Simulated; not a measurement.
Al2O3: relaxation of cell and atoms with r2SCAN

Al2O3:

```xyz
5
Lattice="2.8843 0.0000 0.0000 -1.4422 2.4979 0.0000 0.0000 0.0000 9.3368" Properties=species:S:1:pos:R:3 pbc="T T T"
Al    0.0000    0.0000    7.9363
Al    0.0000    0.0000    1.4004
O     0.0000    1.6653    7.2610
O     1.4422    0.8326    0.0000
O     0.0000    1.6653    2.0757
```

Measurements of this composition are mostly on another form, of space group No. 167.

* Program: an electronic-structure code
* Task: relaxation of cell and atoms
* Functional: r2SCAN
* Potentials or basis: built-in PAW
* Cutoff: 500 eV (not typed: the program's choice for these potentials)
* k mesh: 11 × 11 × 3
* Occupations: fermi-dirac, width 0.05 eV
* Spin: no spin polarisation
* Target pressure: 30 GPa
* Target pressure (GPa): 30

```
Relaxed volume                                         : 8.44 Å³/atom
Relaxed cell                                           : a = 2.751 Å, b = 2.751 Å, c = 6.439 Å, α = 90.00°, β = 90.00°, γ = 120.00°
Space group after relaxing (to 0.05 Å)                 : P-6m2 (No. 187)
Energy change on relaxing (the enthalpy is what falls) : +125.1 meV/atom
Ionic steps                                            : 14
Pressure after relaxing                                : 30.0 GPa
Band gap on the k mesh                                 : 5.94 eV, indirect (least direct gap 6.00 eV)
```

The path:
```tsv
step	energy change (eV)	largest force (eV/Å)	volume (Å³)
1	0.0000	0.3942	67.27
2	0.0390	0.6661	60.56
3	0.3421	0.7839	54.99
4	0.4531	0.9783	51.51
5	0.4192	0.9909	48.67
6	0.4438	1.0267	45.93
7	0.4897	0.6529	43.24
8	0.5458	0.3430	42.64
9	0.5730	0.1108	42.45
10	0.6270	0.0325	42.14
11	0.6157	0.0016	42.20
12	0.6263	0.0041	42.20
13	0.6254	0.0000	42.20
14	0.6254	0.0000	42.20
```

Final structure:
```cif
data_structure
_symmetry_space_group_name_H-M 'P 1'
_symmetry_Int_Tables_number 1
_cell_length_a 2.7510
_cell_length_b 2.7510
_cell_length_c 6.4388
_cell_angle_alpha 90.000
_cell_angle_beta 90.000
_cell_angle_gamma 120.000
_cell_volume 42.20
loop_
_atom_site_label
_atom_site_type_symbol
_atom_site_fract_x
_atom_site_fract_y
_atom_site_fract_z
_atom_site_occupancy
Al1 Al 0.00000 0.00000 0.79345 1
Al2 Al 0.00000 0.00000 0.20655 1
O1 O 0.33333 0.66667 0.68826 1
O2 O 0.66667 0.33333 0.00000 1
O3 O 0.33333 0.66667 0.31174 1
```

Levels at points of the mesh, in eV from the valence-band top:
```csv
k point,band 8,band 9,band 10,band 11,band 12,band 13,band 14,band 15,band 16,band 17
"(0.00, 0.00, 0.00)",-1.82,-1.82,-1.52,-1.52,-0.06,5.94,8.64,10.82,14.73,16.10
```

Run time: 77 s on 2 threads of Arm Neoverse V2, on a shared host, peak memory 0.58 GiB.

Caveat: the volume moved by over 15 %; odd divisions of the mesh miss points on the zone boundary, where band edges often lie, so the gap on the mesh can be too wide; the plane-wave basis is chosen anew once the cell has moved, so the energies of steps on either side of that aren't comparable; the PAW data sets come from PBE, with cores solved anew for the run's functional, which leaves a small shift of forces and pressure. A k mesh can miss the band edges.
